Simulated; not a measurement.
The cell is COD entry 9009039, as deposited and not checked against the literature; nothing was relaxed. It differs from other determinations. The listed cell was then made from it by scaling, straining or moving an atom.

Mg2Si: DFT, PBEsol, all-electron LAPW, scalar-relativistic. What sets it apart from a plain run of this crystal: zz strain of +1 %.

Command: `dft run input.yaml --threads 1 --pin off --max-ram 6144MiB --backend cpu --events-out ev --progress --plain --runs-dir out` The run took 11 s on 1 thread of Arm Neoverse V2, with other jobs on the host, peak memory 0.34 GiB.

```yaml
crystal:
  lattice:
    - [0.0, 3.195, 3.22695]
    - [3.195, 0.0, 3.22695]
    - [3.195, 3.195, 0.0]
  atoms:
    - { symbol: Mg, position: [0.25, 0.25, 0.25] }
    - { symbol: Mg, position: [0.75, 0.75, 0.75] }
    - { symbol: Si, position: [0.0, 0.0, 0.0] }
kpoints:
  mp_grid: { grid: [9, 9, 9] }
  band_path:
    path:
      - [0.0, 0.0, 0.0]
      - [0.0, 0.5, 0.5]
      - [0.25, 0.75, 0.5]
      - [0.0, 0.5, 0.0]
      - [0.0, 0.0, 0.0]
      - [0.5, 0.5, 0.0]
      - [0.3725370062, 0.6274629938, 0.0]
      - [-0.3725370062, 0.3725370062, 0.0]
      - [0.0, 0.0, 0.0]
    npoints: 5
scf:
  occupations: { method: fermi_dirac, width: 0.05 }
hamiltonian:
  xc: pbesol
  pseudopotentials: { kind: all_electron, lapw: { basis_error: 0.0005 } }
output:
  forces: true
  stress: true
  eigenvalues: true
```

Output (standing set-up lines are left out):

```
LAPW: plane waves up to 6.499 Å⁻¹, error target 5.0e-4 eV per atom; small_component_spin mean_spin; Mg in spheres of 1.431 Å, 10 of its electrons in bands, Dirac shells []; Si in spheres of 1.345 Å, 12 of its electrons in bands, Dirac shells []
Crystal: 3 atoms, lattice volume = 65.882 Å³
Basis set: ecut = 160.8994267099738 eV, 315 PW (Γ), exchange–correlation at level 2
Symmetry: 16 space group operations
Space group: I4/mmm (ITA 139), of the structure as read, at distance tolerance 4.0e-5 Å
k-points: 75 of 729
iter 1 solved again at ethr=5.08e-3 eV; its pass at ethr=1.00e-1 eV (dr2=1.62e0 eV) is discarded
SCF iter   1: F=—  HF=-18758.242912 eV  |F-HF|=—  |Δ(HF+E_count)|=         —  Δρ=3.12e-2  dr2=1.63e0  ethr=5.08e-3  ⟨swp⟩=2.0  Hψ=10514  notcnv=0
preconditioner: auto → none  [insulator: Δε(μ)=0.934 eV  Ē_g=7.217 eV  σ=0.050 eV  W_gap=1.00  n_scr=14 (ndim 8)  ℏωp=12.9 eV  f_vac=0.000  D(μ)=0.00/eV (n_scr^D=0)  ε∞_Penn≈4.2]
iter 2 solved again at ethr=6.10e-5 eV; its pass at ethr=5.08e-3 eV (dr2=1.95e-2 eV) is discarded
SCF iter   2: F=—  HF=-18757.723702 eV  |F-HF|=—  |Δ(HF+E_count)|=   5.19e-1  Δρ=6.77e-3  dr2=1.97e-2  ethr=6.10e-5  ⟨swp⟩=2.5  Hψ=7729  notcnv=0  defer=1
SCF iter   3: F=—  HF=-18757.708674 eV  |F-HF|=—  |Δ(HF+E_count)|=         —  Δρ=3.52e-3  dr2=8.79e-3  ethr=6.10e-5  ⟨swp⟩=2.0  Hψ=4193  notcnv=0
the basis was enlarged: its passes take 144.9 KiB over the memory plan, 1 of 1 planned eigensolver slots
SCF iter   4: F=—  HF=-18757.707829 eV  |F-HF|=—  |Δ(HF+E_count)|=   8.45e-4  Δρ=1.43e-3  dr2=1.48e-3  ethr=2.75e-5  ⟨swp⟩=2.0  Hψ=4007  notcnv=0
SCF iter   5: F=—  HF=-18757.707334 eV  |F-HF|=—  |Δ(HF+E_count)|=   4.95e-4  Δρ=3.01e-4  dr2=6.73e-5  ethr=4.62e-6  ⟨swp⟩=2.0  Hψ=4007  notcnv=0
SCF iter   6: F=—  HF=-18757.707317 eV  |F-HF|=—  |Δ(HF+E_count)|=   1.67e-5  Δρ=3.34e-5  dr2=7.52e-7  ethr=2.10e-7  ⟨swp⟩=2.0  Hψ=4007  notcnv=0
SCF iter   7: F=-18757.707317 eV  HF=-18757.707317 eV  |F-HF|=2.11e-9  |Δ(HF+E_count)|=   8.07e-8  Δρ=2.41e-6  dr2=2.61e-9  ethr=2.35e-9  ⟨swp⟩=2.0  Hψ=4010  notcnv=0
SCF 1 converged in 7 iterations: F = -18757.707317 eV  dr2 = 2.61e-9
NSCF: frozen V_eff on 41 k-points
SCF converged after 7 iterations
Free energy (F): -18757.707317 eV
Harris-Foulkes:  -18757.707317 eV  (|F-HF|=2.11e-9)
Internal energy: -18757.706508 eV  (E = F + TS)
E sigma→0 (E₀):  -18757.706912 eV
Entropy (-TS):   -0.000810 eV (-0.270 meV/atom)
Fermi energy:    5.903657 eV
--- Per-component energies (eV) ---
  E_band       = -1458.285468
  E_kinetic    = 18787.114915
  E_xc         = -1424.092871
  E_electrostatic = -36120.728552  (all electrons and nuclei)
  E_smearing   = -0.000810  (= −TS)
  E_closure    = 0.000000  (closes the sum)
  E_atoms      = -18748.073254  (free atoms, spherical and without spin; not in F)
  Σ components = -18757.707317   (vs F -18757.707317, Δ=0.00e0)
  Basis errors (estimates in eV, not in F): energy 1.9e-4 per atom: plane waves 1.8e-4 (9.8e-5 summed), levels above the bands 2.1e-35, relativity 2.7e-9, radial functions 1.4e-5, core shells 3.7e-14; eigenvalues (radial functions only) 1.1e-6; not estimated: angular momenta, meshes, grids; target (lapw.basis_error) 5.0e-4; muffin-tin radii Mg 1.431 Å, Si 1.345 Å
--- Forces (eV/Å), atoms counted from 1 ---
  atom   1  Mg    -0.00000000     0.00000000    -0.00000000
  atom   2  Mg    -0.00000000     0.00000000     0.00000000
  atom   3  Si    -0.00000000     0.00000000     0.00000000
  max |Σ_I F_I| component: 5.20e-18 eV/Å
--- Stress (GPa, compression-positive) ---
       -1.817048       0.000000      -0.000000
        0.000000      -1.817048      -0.000000
       -0.000000      -0.000000      -2.701986
  P = ⅓ Tr σ = -2.1120 GPa (-21.120 kbar)
--- Band table (eV; the first three rows and the last of 75) ---
  k-point 0: bands = ["-127.0885", "-83.3606", "-83.3593", "-83.3593", "-69.8488", "-69.8460", "-36.8024", "-36.8024", "-36.7993", "-36.7885", "-36.7885", "-36.7874", "-3.2031", "5.7621", "5.8056", "5.8056", "7.4336", "8.2850", "8.2850", "8.3348"]
  k-point 1: bands = ["-127.0885", "-83.3606", "-83.3593", "-83.3593", "-69.8487", "-69.8461", "-36.8020", "-36.8019", "-36.7989", "-36.7890", "-36.7890", "-36.7878", "-3.0946", "4.8132", "5.6497", "5.6839", "7.7044", "8.5089", "8.5361", "8.7916"]
  k-point 2: bands = ["-127.0885", "-83.3606", "-83.3593", "-83.3593", "-69.8485", "-69.8463", "-36.8009", "-36.8008", "-36.7980", "-36.7903", "-36.7902", "-36.7889", "-2.7819", "3.3703", "5.4015", "5.4477", "7.4023", "8.7635", "8.7789", "10.1244"]
  k-point 74: bands = ["-127.0885", "-83.3606", "-83.3593", "-83.3593", "-69.8479", "-69.8469", "-36.8035", "-36.8034", "-36.8027", "-36.7878", "-36.7878", "-36.7847", "-1.2869", "1.4550", "3.3682", "3.9805", "6.1488", "6.8955", "12.8280", "13.0128"]
```
